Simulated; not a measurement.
# TlAgTe2: strain and displacement

```
CELL_PARAMETERS angstrom
-1.96000 1.96000 7.61000
1.96000 -1.96000 7.61000
1.96000 1.96000 -7.61000
ATOMIC_POSITIONS crystal
Tl 0.00000 0.00000 0.00000
Ag 0.75000 0.25000 0.50000
Te 0.36900 0.36900 0.00000
Te 0.63100 0.63100 0.00000
```

Atoms are numbered in the order listed.

The cell is COD entry 1509558, as deposited and not checked against the literature; nothing was relaxed.

Spin–orbit coupling is left out, though it moves levels of the heavy atoms by tenths of an eV or more.

All numbers below come from DFT, LDA, PAW with the program's default frozen-core files, scalar-relativistic.

Sampling and basis: a Γ-centred 13×13×13 k mesh, Fermi–Dirac smearing of 0.05 eV, cutoff 420 eV, no spin polarisation; the PAW files were made with PBE, and the program remakes their frozen cores for this functional.

The unchanged cell is at -1.41 GPa.

In a metal, stresses and small energies carry noise from the k mesh.

x, y and z are the Cartesian axes of the cell as listed; fractional coordinates follow a strain, and an engineering shear is twice the off-diagonal strain component.

(1) With this change (equal xy, yz and zx engineering shear strains of -2 %), what becomes of the energy and stress and forces?

(2) With this change (equal xy, yz and zx engineering shear strains of -1 %), what becomes of the energy and stress and forces?

(3) With this change (equal xy, yz and zx engineering shear strains of +1 %), what becomes of the energy and stress and forces?

(4) With this change (equal xy, yz and zx engineering shear strains of +2 %), what becomes of the energy and stress and forces?

Results:

(1) Energy change +2.0 meV/atom; stress change (xx, yy, zz, yz, xz, xy) 0.07, 0.07, 0.02, 0.51, 0.51, 0.13 GPa, compression positive; change of the force on Ag2 (0.154, -0.154, 0.000) eV/Å.

(2) Energy change +0.5 meV/atom; stress change (xx, yy, zz, yz, xz, xy) 0.02, 0.02, 0.01, 0.25, 0.25, 0.06 GPa, compression positive; change of the force on Ag2 (0.077, -0.077, 0.000) eV/Å.

(3) Energy change +0.5 meV/atom; stress change (xx, yy, zz, yz, xz, xy) 0.02, 0.02, 0.01, -0.25, -0.25, -0.06 GPa, compression positive; change of the force on Ag2 (-0.076, 0.076, 0.000) eV/Å.

(4) Energy change +1.9 meV/atom; stress change (xx, yy, zz, yz, xz, xy) 0.07, 0.07, 0.02, -0.49, -0.49, -0.11 GPa, compression positive; change of the force on Ag2 (-0.152, 0.152, 0.000) eV/Å.

Run times: 5 timed runs behind this (inputs of 4 atoms) took 4 to 4.2 min of wall time each (median 4.2 min), on one thread of Arm Neoverse V1 or Arm Neoverse V2. Launch command: `dft run input.yaml --threads 1 --pin off --max-ram 4096MiB --backend cpu --events-out ev --progress --plain --runs-dir out`. The hosts were shared, so the times are rough. The program was a development build.
